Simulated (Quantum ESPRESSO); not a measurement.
TiAu: relaxation of cell and atoms with PBEsol+D3

The system is TiAu.

```
Au Ti
1.0
     3.25400    0.00000    0.00000
     0.00000    3.25400    0.00000
     0.00000    0.00000    3.25400
Au Ti
1 1
Direct
  0.00000 0.00000 0.00000
  0.50000 0.50000 0.50000
```

Measurements of this composition are mostly on another form, of space group No. 51.

```yaml
Program: Quantum ESPRESSO 7.5
Task: relaxation of cell and atoms
Functional: PBEsol
Dispersion: D3
Potentials_or_basis: GBRV 1.5 PBEsol
Cutoff: 612 eV
Density_cutoff: 4898 eV
k_mesh: 8 × 8 × 8
Occupations: fermi-dirac, width 0.05 eV
Spin: no spin polarisation
ASE_optimiser: FIRE
Mixing_beta: 0.5
Most_SCF_iterations: 120
SCF_threshold: 4e-10 Ry
```

- Relaxed volume: 16.35 Å³/atom
- Relaxed cell: a = 3.198 Å, b = 3.198 Å, c = 3.198 Å, α = 90.00°, β = 90.00°, γ = 90.00°
- Space group after relaxing (to 0.05 Å): Pm-3m (No. 221)
- Energy gained by relaxing: 20.8 meV/atom
- Ionic steps: 10
- Pressure after relaxing: 0.0 GPa
- Band gap on the k mesh: none (metal or under the smearing width)

Step by step:
| step | energy change (eV) | largest force (eV/Å) | pressure (GPa) | volume (Å³) |
| --- | --- | --- | --- | --- |
| 1 | 0.0000 | 0.0000 | -7.33 | 34.46 |
| 2 | -0.0165 | 0.0000 | -5.84 | 34.05 |
| 3 | -0.0358 | 0.0000 | -2.94 | 33.34 |
| 4 | -0.0409 | 0.0000 | 1.03 | 32.49 |
| 5 | -0.0410 | 0.0000 | 0.97 | 32.50 |
| 6 | -0.0411 | 0.0000 | 0.84 | 32.53 |
| 7 | -0.0413 | 0.0000 | 0.67 | 32.56 |
| 8 | -0.0415 | 0.0000 | 0.45 | 32.61 |
| 9 | -0.0416 | 0.0000 | 0.22 | 32.66 |
| 10 | -0.0416 | 0.0000 | -0.04 | 32.71 |

Final structure:
```yaml
crystal:
  lattice:
    - [3.19808, 0.00000, 0.00000]
    - [0.00000, 3.19808, 0.00000]
    - [0.00000, 0.00000, 3.19808]
  atoms:
    - { symbol: Au, position: [0.00000, 0.00000, 0.00000] }
    - { symbol: Ti, position: [0.50000, 0.50000, 0.50000] }
```

Levels at points of the mesh, in eV from the Fermi level:
```tsv
k point	band 9	band 10	band 11	band 12	band 13	band 14	band 15	band 16
(0.00, 0.00, 0.00)	-4.57	-4.57	0.27	0.27	2.08	2.08	2.08	6.88
(0.00, 0.00, -0.50)	-4.26	-4.10	-2.45	-0.92	0.21	0.21	1.49	2.75
(0.00, -0.50, -0.50)	-3.47	-2.14	-0.40	-0.40	0.74	2.08	2.08	2.28
(-0.50, -0.50, -0.50)	-3.42	-2.10	-2.10	-2.10	2.34	2.34	2.56	7.85
```

Run time: 4.8 min on 2 MPI ranks on Intel(R) Xeon(R) Processor @ 2.50GHz (Skylake/Cascade Lake), on a shared host, peak memory 0.32 GiB a rank.

Caveat: pairwise dispersion overbinds metals, which lowers pressure and volume. The run has no spin-orbit coupling, so splittings on Au are missing.
